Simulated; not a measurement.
Input file:

```yaml
crystal:
  lattice:
    - [0.0, 3.17160628, 3.17160628]
    - [3.17160628, 0.0, 3.17160628]
    - [3.17160628, 3.17160628, 0.0]
  atoms:
    - { symbol: Li, position: [0.0, 0.0, 0.0] }
    - { symbol: Li, position: [0.25, 0.25, 0.25] }
    - { symbol: Ga, position: [0.5, 0.5, 0.5] }
    - { symbol: Ga, position: [0.75, 0.75, 0.75] }
basis:
  ecutwfc: 420
kpoints:
  mp_grid: { grid: [12, 12, 12] }
hamiltonian:
  xc: pbe
scf:
  occupations: { method: gaussian, width: 0.1 }
output:
  forces: true
  stress: true
  eigenvalues: true
```

Command:
```bash
dft run input.yaml --threads 1 --pin off --max-ram 1331MiB --backend cpu --events-out ev --progress --plain --runs-dir out
```

Method: DFT PBE, scalar-relativistic, plane waves, PAW.

Part of what the program printed, abridged:

```
Pseudopotentials: kind: paw
Pseudopotential: Li, paw, valence charge 3, recommended cutoff 420 eV (normal)
Pseudopotential: Ga, paw, valence charge 13, recommended cutoff 420 eV (normal)
Functional definition: PBE
Crystal: 4 atoms, lattice volume = 63.807 Å³
Basis set: ecut = 420 eV, 1243 PW (Γ), exchange–correlation on 60×60×60 points (8 copies of the dense FFT grid, shifted against one another)
Bands: 20, of which v1, the nominal top of the filled ones, is band 16 counted from 1 (15 counted from 0)
Symmetry: 48 space group operations
Space group: Fd-3m (ITA 227), of the structure as read, at distance tolerance 4.0e-5 Å
k-points: 72 of 1728
Initial density: superposition of atomic densities (neutral atoms: chi_scale 0, normalization atom), corrected by the library's trained network
Initial wavefunctions: pseudopotential atomic-orbital guess
Functional: x = pbe(κ = 0.804, μ = 0.21951497), c = pbe(β = 0.06672455)
SCF iter   1: F=—  HF=-7976.711429 eV  |F-HF|=—  |Δ(HF+E_count)|=         —  Δρ=1.50e-3  dr2=1.75e-3  ethr=1.77e-3  ⟨swp⟩=5.4  Hψ=6034  notcnv=0
SCF iter   2: F=—  HF=-7976.710491 eV  |F-HF|=—  |Δ(HF+E_count)|=   9.39e-4  Δρ=1.13e-3  dr2=1.02e-3  ethr=5.48e-6  ⟨swp⟩=2.0  Hψ=2466  notcnv=0
SCF iter   3: F=—  HF=-7976.710460 eV  |F-HF|=—  |Δ(HF+E_count)|=   3.09e-5  Δρ=5.45e-4  dr2=1.66e-4  ethr=3.18e-6  ⟨swp⟩=2.0  Hψ=2447  notcnv=0  defer=2
SCF iter   4: F=—  HF=-7976.710273 eV  |F-HF|=—  |Δ(HF+E_count)|=   1.86e-4  Δρ=2.13e-4  dr2=1.96e-5  ethr=5.20e-7  ⟨swp⟩=2.0  Hψ=2162  notcnv=0  defer=2
SCF iter   5: F=—  HF=-7976.710275 eV  |F-HF|=—  |Δ(HF+E_count)|=   1.35e-6  Δρ=6.09e-5  dr2=2.46e-6  ethr=6.14e-8  ⟨swp⟩=2.1  Hψ=2429  notcnv=0  defer=2
SCF iter   6: F=—  HF=-7976.710273 eV  |F-HF|=—  |Δ(HF+E_count)|=   1.28e-6  Δρ=2.04e-5  dr2=1.66e-7  ethr=7.69e-9  ⟨swp⟩=2.0  Hψ=2448  notcnv=0  defer=2
SCF iter   7: F=-7976.710273 eV  HF=-7976.710273 eV  |F-HF|=1.72e-8  |Δ(HF+E_count)|=   5.32e-8  Δρ=5.92e-6  dr2=1.12e-8  ethr=3.13e-10  ⟨swp⟩=4.0  Hψ=4824  notcnv=0
the search or the solves at the SCF's close seem to have found levels that the self-consistency loop had missed (the run counts 1). By its estimate they hold under 1e-12 electrons; where the run keeps them, the occupations were computed again with them
SCF 1 converged in 7 iterations: F = -7976.710273 eV  dr2 = 1.12e-8
SCF converged after 7 iterations
Free energy (F): -7976.710273 eV
Harris-Foulkes:  -7976.710273 eV  (|F-HF|=1.72e-8)
Internal energy: -7976.707342 eV  (E = F + TS)
E sigma→0 (E₀):  -7976.708808 eV
Entropy (-TS):   -0.002932 eV (-0.733 meV/atom)
Fermi energy:    7.550470 eV
--- Per-component energies (eV) ---
  E_band       = -289.262529
  E_kinetic    = 274.634377
  E_local      = -4328.177600  (includes V_loc(G=0)·N_el)
  E_nonlocal   = 778.919281
  E_hartree    = 1985.436676
  E_xc         = -160.106122
  E_vxc        = -144.161850  (∫ρ·V_xc dr)
  E_paw        = -4015.788900  (= ΣΔE_a)
  E_vpaw       = -841.356936  (= ΣTr[D̂ρ^β])
  E_aug_tail   = -0.000099  (compensation charges beyond the density's cutoff)
  E_ewald      = -2511.624955
  E_smearing   = -0.002932  (= −TS)
--- Forces (eV/Å), atoms counted from 1 ---
  atom   1  Li     0.00000000     0.00000000     0.00000000
  atom   2  Li     0.00000000     0.00000000     0.00000000
  atom   3  Ga     0.00000000     0.00000000     0.00000000
  atom   4  Ga     0.00000000     0.00000000     0.00000000
--- Stress (GPa, compression-positive) ---
       -1.615510       0.000000       0.000000
        0.000000      -1.615510       0.000000
        0.000000       0.000000      -1.615510
  P = ⅓ Tr σ = -1.6155 GPa (-16.155 kbar)
--- Band table (eV; the first three rows and the last of 72) ---
  k-point 0: bands = ["-39.7597", "-39.7204", "-7.8292", "-7.8292", "-7.8292", "-7.8091", "-7.8091", "-7.6269", "-7.6269", "-7.6269", "-7.5907", "-7.5907", "-2.4396", "7.6709", "8.0945", "8.0945", "8.0945", "8.6353", "8.6353", "8.6353"]
  k-point 1: bands = ["-39.7592", "-39.7209", "-7.8350", "-7.8350", "-7.8283", "-7.8016", "-7.8016", "-7.6293", "-7.6293", "-7.6280", "-7.5889", "-7.5889", "-2.3759", "6.5291", "7.7508", "7.7508", "8.0369", "9.0449", "9.0449", "9.7659"]
  k-point 2: bands = ["-39.7578", "-39.7223", "-7.8428", "-7.8428", "-7.8259", "-7.7897", "-7.7897", "-7.6344", "-7.6344", "-7.6310", "-7.5854", "-7.5854", "-2.1867", "5.1249", "7.3358", "7.3358", "7.8431", "9.4765", "9.4765", "11.1254"]
  k-point 71: bands = ["-39.7399", "-39.7399", "-7.8724", "-7.8724", "-7.7567", "-7.7567", "-7.7074", "-7.7074", "-7.6742", "-7.6742", "-7.5543", "-7.5543", "0.6775", "0.6775", "4.0270", "4.0270", "9.5732", "9.5732", "11.2146", "11.2146"]
```

The run converged.

Time and hardware: the PBE single point behind this (4 atoms in its input) took 2.6 s of wall time on one thread (processor not recorded). The program was a development build.
